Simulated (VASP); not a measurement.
**TlSe under changes of volume**

One of the cells (26.952 Å³/atom); the others are scaled copies at fixed shape and fractional positions:

```
Tl Se
1.0
     3.77751    0.00000    0.00000
     0.00000    3.77751    0.00000
     0.00000    0.00000    3.77751
Tl Se
1 1
Direct
  0.50000 0.50000 0.50000
  0.00000 0.00000 0.00000
```

The cell comes from a database or a generator and needn't be the stable form of this composition.

```yaml
Program: VASP 6.6.1
Functional: PBE
Potentials_or_basis: VASP PAW PBE potentials, release 64 (Tl_d, Se)
Cutoff: 520 eV
k_mesh: 7 × 7 × 7
Occupations: fermi-dirac, width 0.05 eV
Spin: no spin polarisation
```

```tsv
volume (Å³/atom)	energy over the lowest point (meV/atom)	pressure (GPa)
24.838	?	?
25.366	3.69	1.6
25.895	0.00	0.7
26.952	0.33	-0.7
27.480	3.67	-1.3
28.009	8.73	-1.8
```

Question: What does the run at 24.838 Å³/atom give?

Answer: Energy over the lowest point 10.50 meV/atom; pressure 2.6 GPa.

Worked out: A Birch-Murnaghan fit of order 3 (a polynomial in V^(-2/3)) to the other rows has its minimum at 26.37 Å³/atom with B0 = V·E''(V) = 36 GPa and B' = 6.3. It gives 10.49 meV/atom at 24.838 Å³/atom, against the run's 10.50, and -dE/dV = 2.6 GPa, against 2.6.

Energies are extrapolated to zero smearing.

Cost: 6 timed runs behind this (PBE equation of state; inputs of 2 atoms) took 8.8 to 9.5 s of wall time each (median 9.1 s), on one MPI rank of AMD EPYC 9R45 (Zen 5). Launch command: `mpirun -np 1 vasp_std > vasp.out`. The hosts were shared with other jobs, which can slow a run.
